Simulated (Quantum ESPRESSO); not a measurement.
# YN (Fm-3m) in Quantum ESPRESSO: a series of runs, part 2 of 3

Quantum ESPRESSO 7.5. The steps go on from the part before.

### Step 3. Projected density of states, EV93 (volume scaled by 1.08)

File pw.in:

```
&CONTROL
  calculation = 'scf'
  prefix = 'pwscf'
  outdir = './tmp'
  pseudo_dir = './pseudo'
  tprnfor = .true.
  tstress = .true.
  disk_io = 'low'
/
&SYSTEM
  space_group = 225
  A = 5.00373162
  nat = 2
  ntyp = 2
  ecutwfc = 60
  ecutrho = 480
  nbnd = 14
  input_dft = 'ev93'
  occupations = 'smearing'
  smearing = 'mv'
  degauss = 0.01469973
/
&ELECTRONS
  conv_thr = 4d-10
  electron_maxstep = 120
  mixing_beta = 0.5
/
ATOMIC_SPECIES
Y     88.9058 Y_pbe_v1.uspp.F.UPF
N     14.0070 N.pbe-n-radius_5.UPF
ATOMIC_POSITIONS crystal_sg
Y      0.0000000000    0.0000000000    0.0000000000
N      0.5000000000    0.0000000000    0.0000000000
K_POINTS automatic
9 9 9 0 0 0
```

File nscf.in:

```
&CONTROL
  calculation = 'nscf'
  prefix = 'pwscf'
  outdir = './tmp'
  pseudo_dir = './pseudo'
  disk_io = 'low'
/
&SYSTEM
  space_group = 225
  A = 5.00373162
  nat = 2
  ntyp = 2
  ecutwfc = 60
  ecutrho = 480
  nbnd = 14
  input_dft = 'ev93'
  occupations = 'tetrahedra_opt'
/
&ELECTRONS
  conv_thr = 1d-08
  electron_maxstep = 120
  mixing_beta = 0.5
/
ATOMIC_SPECIES
Y     88.9058 Y_pbe_v1.uspp.F.UPF
N     14.0070 N.pbe-n-radius_5.UPF
ATOMIC_POSITIONS crystal_sg
Y      0.0000000000    0.0000000000    0.0000000000
N      0.5000000000    0.0000000000    0.0000000000
K_POINTS automatic
14 14 14 0 0 0
```

File projwfc.in:

```
&PROJWFC
  prefix = 'pwscf'
  outdir = './tmp'
  filpdos = 'p'
  Emin = -3
  Emax = 22
  DeltaE = 0.05
/
```

Potentials or basis: SSSP 1.3 efficiency PBE.

On the command line:

```console
> OMP_NUM_THREADS=1 pw.x -in pw.in > pw.out
> OMP_NUM_THREADS=1 pw.x -in nscf.in > nscf.out
> OMP_NUM_THREADS=1 projwfc.x -in projwfc.in > projwfc.out
```

It took 31 s on 1 thread of INTEL XEON PLATINUM 8581C at 2.30GHz (Emerald Rapids), shared host; peak memory 0.19 GiB.

Results (log left out):

- Free energy: -1480.6759 eV
- Pressure: 10.5 GPa
- Band gap on the k mesh: 0.90 eV, indirect (least direct gap 1.32 eV)
- Loewdin charges: Y +0.65; N -0.64 e

Levels at points of the mesh, in eV from the valence-band top:
| k point | band 4 | band 5 | band 6 | band 7 | band 8 | band 9 | band 10 | band 11 | band 12 | band 13 |
| --- | --- | --- | --- | --- | --- | --- | --- | --- | --- | --- |
| (0.00, 0.00, 0.00) | -21.52 | -12.66 | 0.00 | 0.00 | 0.00 | 3.28 | 3.28 | 3.28 | 4.45 | 4.87 |

States per cell in windows of 0.5 eV (zero at the valence-band top; states under -8 eV left out):
| from (eV) | total | Y#1 d wfc3 | N#2 p wfc2 | Y#1 p wfc5 | N#2 s wfc1 | Y#1 s wfc4 | Y#1 p wfc2 |
| --- | --- | --- | --- | --- | --- | --- | --- |
| -8.0 | 0.00 | 0.00 | 0.00 | 0.00 | 0.00 | 0.00 | 0.00 |
| -7.5 | 0.00 | 0.00 | 0.00 | 0.00 | 0.00 | 0.00 | 0.00 |
| -7.0 | 0.00 | 0.00 | 0.00 | 0.00 | 0.00 | 0.00 | 0.00 |
| -6.5 | 0.00 | 0.00 | 0.00 | 0.00 | 0.00 | 0.00 | 0.00 |
| -6.0 | 0.00 | 0.00 | 0.00 | 0.00 | 0.00 | 0.00 | 0.00 |
| -5.5 | 0.00 | 0.00 | 0.00 | 0.00 | 0.00 | 0.00 | 0.00 |
| -5.0 | 0.00 | 0.00 | 0.00 | 0.00 | 0.00 | 0.00 | 0.00 |
| -4.5 | 0.00 | 0.00 | 0.00 | 0.00 | 0.00 | 0.00 | 0.00 |
| -4.0 | 0.00 | 0.00 | 0.00 | 0.00 | 0.00 | 0.00 | 0.00 |
| -3.5 | 0.18 | 0.06 | 0.10 | 0.00 | 0.00 | 0.02 | 0.00 |
| -3.0 | 0.65 | 0.16 | 0.38 | 0.04 | 0.01 | 0.05 | 0.01 |
| -2.5 | 0.71 | 0.14 | 0.45 | 0.06 | 0.01 | 0.04 | 0.01 |
| -2.0 | 1.77 | 0.45 | 1.20 | 0.08 | 0.01 | 0.01 | 0.02 |
| -1.5 | 1.62 | 0.35 | 1.16 | 0.08 | 0.00 | 0.01 | 0.02 |
| -1.0 | 0.83 | 0.13 | 0.65 | 0.03 | 0.00 | 0.00 | 0.01 |
| -0.5 | 0.18 | 0.01 | 0.15 | 0.01 | 0.00 | 0.00 | 0.00 |
| 0.0 | 0.00 | 0.00 | 0.00 | 0.00 | 0.00 | 0.00 | 0.00 |
| 0.5 | 0.01 | 0.01 | 0.00 | 0.00 | 0.00 | 0.00 | 0.00 |
| 1.0 | 0.07 | 0.06 | 0.01 | 0.00 | 0.00 | 0.00 | 0.00 |
| 1.5 | 0.13 | 0.11 | 0.02 | 0.00 | 0.00 | 0.00 | 0.00 |
| 2.0 | 0.20 | 0.17 | 0.03 | 0.00 | 0.00 | 0.00 | 0.00 |
| 2.5 | 0.28 | 0.23 | 0.04 | 0.00 | 0.00 | 0.00 | 0.00 |
| 3.0 | 0.40 | 0.33 | 0.05 | 0.00 | 0.00 | 0.00 | 0.00 |
| 3.5 | 0.47 | 0.39 | 0.06 | 0.00 | 0.00 | 0.00 | 0.00 |
| 4.0 | 0.53 | 0.43 | 0.07 | 0.01 | 0.01 | 0.00 | 0.00 |
| 4.5 | 0.61 | 0.49 | 0.07 | 0.01 | 0.02 | 0.01 | 0.00 |
| 5.0 | 0.92 | 0.72 | 0.11 | 0.02 | 0.03 | 0.02 | 0.00 |
| 5.5 | 1.41 | 1.14 | 0.15 | 0.03 | 0.05 | 0.02 | 0.00 |
| 6.0 | 1.23 | 1.00 | 0.10 | 0.03 | 0.06 | 0.02 | 0.00 |
| 6.5 | 1.58 | 1.22 | 0.10 | 0.04 | 0.15 | 0.03 | 0.00 |
| 7.0 | 0.86 | 0.55 | 0.09 | 0.07 | 0.10 | 0.01 | 0.00 |
| 7.5 | 0.55 | 0.31 | 0.09 | 0.07 | 0.05 | 0.01 | 0.00 |

Caveat: the potentials were made for another functional, which shifts forces and pressure; the potentials were made for a functional far from this one; this smearing can shift energies of a crystal with a gap; an odd mesh through Γ misses points on the zone boundary, where band edges often lie.

### Step 4. Optical spectrum, N12, collinear spin, ferromagnetic start

File pw.in:

```
&CONTROL
  calculation = 'scf'
  prefix = 'pwscf'
  outdir = './tmp'
  pseudo_dir = './pseudo'
  tprnfor = .true.
  tstress = .true.
  disk_io = 'low'
/
&SYSTEM
  space_group = 225
  A = 4.877
  nat = 2
  ntyp = 2
  ecutwfc = 84
  nbnd = 27
  input_dft = 'XC-000I-000I-082L-080L-000I-000I'
  occupations = 'smearing'
  smearing = 'fd'
  degauss = 0.00367493
  nspin = 2
  starting_magnetization(1) = 0.0455
  starting_magnetization(2) = 0
  nosym = .true.
  noinv = .true.
/
&ELECTRONS
  conv_thr = 4d-10
  electron_maxstep = 120
  mixing_beta = 0.3
/
ATOMIC_SPECIES
Y     88.9058 Y.upf
N     14.0070 N.upf
ATOMIC_POSITIONS crystal_sg
Y      0.0000000000    0.0000000000    0.0000000000
N      0.5000000000    0.0000000000    0.0000000000
K_POINTS automatic
6 6 6 0 0 0
```

File epsilon.in:

```
&INPUTPP
  prefix = 'pwscf'
  outdir = './tmp'
  calculation = 'eps'
/
&ENERGY_GRID
  smeartype = 'gauss'
  intersmear = 0.3
  intrasmear = 0
  wmin = 0
  wmax = 25
  nw = 251
/
```

Potentials or basis: PseudoDojo 0.5 SR PBE stringent.

On the command line:

```console
> OMP_NUM_THREADS=1 pw.x -in pw.in > pw.out
> OMP_NUM_THREADS=1 epsilon.x -in epsilon.in > epsilon.out
```

pw.out:

```text
This program is part of the open-source Quantum ESPRESSO suite
     for quantum simulation of materials; please cite
         "P. Giannozzi et al., J. Phys.:Condens. Matter 21 395502 (2009);
         "P. Giannozzi et al., J. Phys.:Condens. Matter 29 465901 (2017);
         "P. Giannozzi et al., J. Chem. Phys. 152 154105 (2020);
     in publications or presentations arising from this work. More details at

     IMPORTANT: XC functional enforced from input :
     Exchange-correlation= XC-000I-000I-082L-080L-000I-000I
                           (   0   0  82  80   0   0   0)
     Any further DFT definition will be discarded
     Please, verify this is what you really want

     G-vector sticks info
     --------------------
     sticks:   dense  smooth     PW     G-vecs:    dense   smooth      PW
     Sum         967     967    301                20179    20179    3479

     Using Slab Decomposition

     bravais-lattice index     =            2
     lattice parameter (alat)  =       9.2162  a.u.
     unit-cell volume          =     195.7018 (a.u.)^3
     number of atoms/cell      =            2
     number of atomic types    =            2
     number of electrons       =        16.00
     number of Kohn-Sham states=           27
     kinetic-energy cutoff     =      84.0000  Ry
     charge density cutoff     =     336.0000  Ry
     scf convergence threshold =      4.0E-10
     mixing beta               =       0.3000
     number of iterations used =            8  plain     mixing
     Exchange-correlation= XC-000I-000I-082L-080L-000I-000I
                           (   0   0  82  80   0   0   0)

     celldm(1)=   9.216194  celldm(2)=   0.000000  celldm(3)=   0.000000
     celldm(4)=   0.000000  celldm(5)=   0.000000  celldm(6)=   0.000000

     crystal axes: (cart. coord. in units of alat)
               a(1) = (  -0.500000   0.000000   0.500000 )
               a(2) = (   0.000000   0.500000   0.500000 )
               a(3) = (  -0.500000   0.500000   0.000000 )

     reciprocal axes: (cart. coord. in units 2 pi/alat)
               b(1) = ( -1.000000 -1.000000  1.000000 )
               b(2) = (  1.000000  1.000000  1.000000 )
               b(3) = ( -1.000000  1.000000 -1.000000 )

     PseudoPot. # 1 for Y  read from file:
     Y.upf
     Pseudo is Norm-conserving + core correction, Zval = 11.0
     Generated using ONCVPSP code by D. R. Hamann
     Using radial grid of 1766 points,  6 beta functions with:
                l(1) =   0
                l(2) =   0
                l(3) =   1
                l(4) =   1
                l(5) =   2
                l(6) =   2

     PseudoPot. # 2 for N  read from file:
     N.upf
     Pseudo is Norm-conserving + core correction, Zval =  5.0
     Generated using ONCVPSP code by D. R. Hamann
     Using radial grid of 1058 points,  4 beta functions with:
                l(1) =   0
                l(2) =   0
                l(3) =   1
                l(4) =   1

     atomic species   valence    mass     pseudopotential
     Y                11.00    88.90580     Y ( 1.00)
     N                 5.00    14.00700     N ( 1.00)

     Starting magnetic structure
     atomic species   magnetization
     Y               0.045
     N               0.000

     No symmetry found

   Cartesian axes

     site n.     atom                  positions (alat units)
         1        Y      tau(   1) = (   0.0000000   0.0000000   0.0000000  )
         2        N      tau(   2) = (  -0.5000000   0.5000000   0.5000000  )

     number of k points=   216  Fermi-Dirac smearing, width (Ry)=  0.0037

     Number of k-points >= 100: set verbosity='high' to print them.

     Dense  grid:    20179 G-vectors     FFT dimensions: (  40,  40,  40)

     WARNING: libxc functional with ID   82 depends
      on external parameters: check the user_guide of
      QE if you need to modify them or to check their
      default values.

     WARNING: libxc functional with ID   80 depends
      on external parameters: check the user_guide of
      QE if you need to modify them or to check their
      default values.
     Generating pointlists ...
     new r_m :   0.2063 (alat units)  1.9008 (a.u.) for type    1
     new r_m :   0.2063 (alat units)  1.9008 (a.u.) for type    2

     Initial potential from superposition of free atoms

     starting charge      15.9955, renormalised to      16.0000
     Starting wfcs are   14 randomized atomic wfcs +   13 random wfcs

     Self-consistent Calculation

     iteration #  1     ecut=    84.00 Ry     beta= 0.30
     Davidson diagonalization with overlap
     ethr =  1.00E-02,  avg # of iterations =  6.7

     total energy              =    -102.67216140 Ry
     estimated scf accuracy    <       0.88988917 Ry

     total magnetization       =     0.00 Bohr mag/cell
     absolute magnetization    =     0.03 Bohr mag/cell

     iteration #  2     ecut=    84.00 Ry     beta= 0.30
     Davidson diagonalization with overlap
     ethr =  5.56E-03,  avg # of iterations =  1.0

     total energy              =    -102.83975545 Ry
     estimated scf accuracy    <       0.02556753 Ry

     total magnetization       =     0.00 Bohr mag/cell
     absolute magnetization    =     0.04 Bohr mag/cell

     iteration #  3     ecut=    84.00 Ry     beta= 0.30
     Davidson diagonalization with overlap
     ethr =  1.60E-04,  avg # of iterations =  4.1

     total energy              =    -102.84247380 Ry
     estimated scf accuracy    <       0.00642537 Ry

     total magnetization       =     0.01 Bohr mag/cell
     absolute magnetization    =     0.04 Bohr mag/cell

     iteration #  4     ecut=    84.00 Ry     beta= 0.30
     Davidson diagonalization with overlap
     ethr =  4.02E-05,  avg # of iterations =  3.5

     total energy              =    -102.84363704 Ry
     estimated scf accuracy    <       0.00264418 Ry

     total magnetization       =    -0.00 Bohr mag/cell
     absolute magnetization    =     0.03 Bohr mag/cell

     iteration #  5     ecut=    84.00 Ry     beta= 0.30
     Davidson diagonalization with overlap
     ethr =  1.65E-05,  avg # of iterations =  2.2

     total energy              =    -102.84390179 Ry
     estimated scf accuracy    <       0.00004411 Ry

     total magnetization       =     0.00 Bohr mag/cell
     absolute magnetization    =     0.03 Bohr mag/cell

     iteration #  6     ecut=    84.00 Ry     beta= 0.30
     Davidson diagonalization with overlap
     ethr =  2.76E-07,  avg # of iterations =  3.9

     total energy              =    -102.84399559 Ry
     estimated scf accuracy    <       0.00003630 Ry

     total magnetization       =     0.00 Bohr mag/cell
     absolute magnetization    =     0.02 Bohr mag/cell

     iteration #  7     ecut=    84.00 Ry     beta= 0.30
     Davidson diagonalization with overlap
     ethr =  2.27E-07,  avg # of iterations =  2.0

     total energy              =    -102.84395346 Ry
     estimated scf accuracy    <       0.00003547 Ry

     total magnetization       =     0.00 Bohr mag/cell
     absolute magnetization    =     0.02 Bohr mag/cell
[... 38 lines left out ...]
     total magnetization       =     0.00 Bohr mag/cell
     absolute magnetization    =     0.01 Bohr mag/cell

     iteration # 12     ecut=    84.00 Ry     beta= 0.30
     Davidson diagonalization with overlap
     ethr =  4.45E-09,  avg # of iterations =  2.0

     total energy              =    -102.84400800 Ry
     estimated scf accuracy    <       0.00000005 Ry

     total magnetization       =     0.00 Bohr mag/cell
     absolute magnetization    =     0.00 Bohr mag/cell

     iteration # 13     ecut=    84.00 Ry     beta= 0.30
     Davidson diagonalization with overlap
     ethr =  2.94E-10,  avg # of iterations =  2.0

     total energy              =    -102.84400732 Ry
     estimated scf accuracy    <       0.00000005 Ry

     total magnetization       =     0.00 Bohr mag/cell
     absolute magnetization    =     0.00 Bohr mag/cell

     iteration # 14     ecut=    84.00 Ry     beta= 0.30
     Davidson diagonalization with overlap
     ethr =  2.94E-10,  avg # of iterations =  2.4

     total energy              =    -102.84400794 Ry
     estimated scf accuracy    <          1.2E-09 Ry

     total magnetization       =     0.00 Bohr mag/cell
     absolute magnetization    =     0.00 Bohr mag/cell

     iteration # 15     ecut=    84.00 Ry     beta= 0.30
     Davidson diagonalization with overlap
     ethr =  7.51E-12,  avg # of iterations =  2.5

     total energy              =    -102.84400798 Ry
     estimated scf accuracy    <          2.0E-09 Ry

     total magnetization       =     0.00 Bohr mag/cell
     absolute magnetization    =     0.00 Bohr mag/cell

     iteration # 16     ecut=    84.00 Ry     beta= 0.30
     Davidson diagonalization with overlap
     ethr =  7.51E-12,  avg # of iterations =  2.5

     Magnetic moment per site  (integrated on atomic sphere of radius R)
     atom   1 (R=0.206)  charge=  7.7691  magn=  0.0000
     atom   2 (R=0.206)  charge=  5.2765  magn= -0.0001

     End of self-consistent calculation

     Number of k-points >= 100: set verbosity='high' to print the bands.

     the Fermi energy is    12.3617 ev

!    total energy              =    -102.84400801 Ry
     estimated scf accuracy    <          3.8E-10 Ry
     smearing contrib. (-TS)   =      -0.00013707 Ry
     internal energy E=F+TS    =    -102.84387094 Ry

     The total energy is F=E-TS. E is the sum of the following terms:
     one-electron contribution =      -7.37940844 Ry
     hartree contribution      =      12.65772977 Ry
     xc contribution           =     -22.48375479 Ry
     ewald contribution        =     -85.63843747 Ry

     total magnetization       =     0.00 Bohr mag/cell
     absolute magnetization    =     0.00 Bohr mag/cell

     convergence has been achieved in  16 iterations

     Forces acting on atoms (cartesian axes, Ry/au):

     atom    1 type  1   force =     0.00000000   -0.00000000    0.00000000
     atom    2 type  2   force =    -0.00000000    0.00000000   -0.00000000

     Total force =     0.000000     Total SCF correction =     0.000000
     SCF correction compared to forces is large: reduce conv_thr to get better values

     Computing stress (Cartesian axis) and pressure

          total   stress  (Ry/bohr**3)                   (kbar)     P=      -14.66
  -0.00009966  -0.00000000   0.00000000          -14.66       -0.00        0.00
  -0.00000000  -0.00009966  -0.00000000           -0.00      -14.66       -0.00
   0.00000000  -0.00000000  -0.00009966            0.00       -0.00      -14.66

=------------------------------------------------------------------------------=
   JOB DONE.
=------------------------------------------------------------------------------=
```

Wall time 5.8 min (1 thread of INTEL XEON PLATINUM 8581C at 2.30GHz (Emerald Rapids), shared host); peak memory 0.53 GiB.

What came out:

| Quantity | Value |
| --- | --- |
| Free energy | -1399.2640 eV |
| Pressure | -1.5 GPa |
| Band gap on the k mesh | 0.05 eV, indirect (least direct gap 0.44 eV) |
| Net moment | 0.00 μB per cell |
| Absolute moment | 0.00 μB per cell |
| Valence electrons inside the program's atomic spheres | Y 7.77; N 5.28 |

Dielectric function (mean over the directions given):
```tsv
energy (eV)	real part	imaginary part
0.30	46.93	27.28
0.80	12.02	10.45
1.30	-1.79	8.51
1.80	8.18	2.56
2.30	14.52	15.61
2.80	3.50	3.66
3.30	3.98	9.81
3.80	6.11	3.49
4.30	5.20	4.40
4.80	6.55	2.71
5.30	5.23	5.52
5.80	7.19	9.09
6.30	4.18	6.01
6.80	3.71	7.29
7.30	1.90	11.42
7.80	1.44	6.49
8.30	1.00	10.50
8.80	-1.54	8.91
9.30	-3.46	8.45
9.80	-4.57	4.23
10.30	-3.28	2.67
10.80	-2.01	1.62
11.30	-2.05	1.37
11.80	-1.23	0.89
12.30	-0.64	0.85
12.80	0.06	0.82
13.30	0.76	1.53
13.80	0.06	1.97
14.30	0.17	2.08
14.80	-0.10	1.42
15.30	0.07	1.31
15.80	0.66	1.64
16.30	-0.27	1.26
16.80	0.16	0.98
17.30	0.29	1.41
17.80	-0.33	1.19
18.30	-0.24	0.68
18.80	0.08	0.45
19.30	0.35	0.36
19.90	0.71	0.44
```

Caveat: the potentials were made for another functional, which shifts forces and pressure; the program leaves the non-local potential out of the optical matrix elements, which shifts intensities by tens of percent; spectra need much finer meshes, so this one isn't converged; independent-particle spectra lack excitons.

(Part 2 of 3 ends here.)
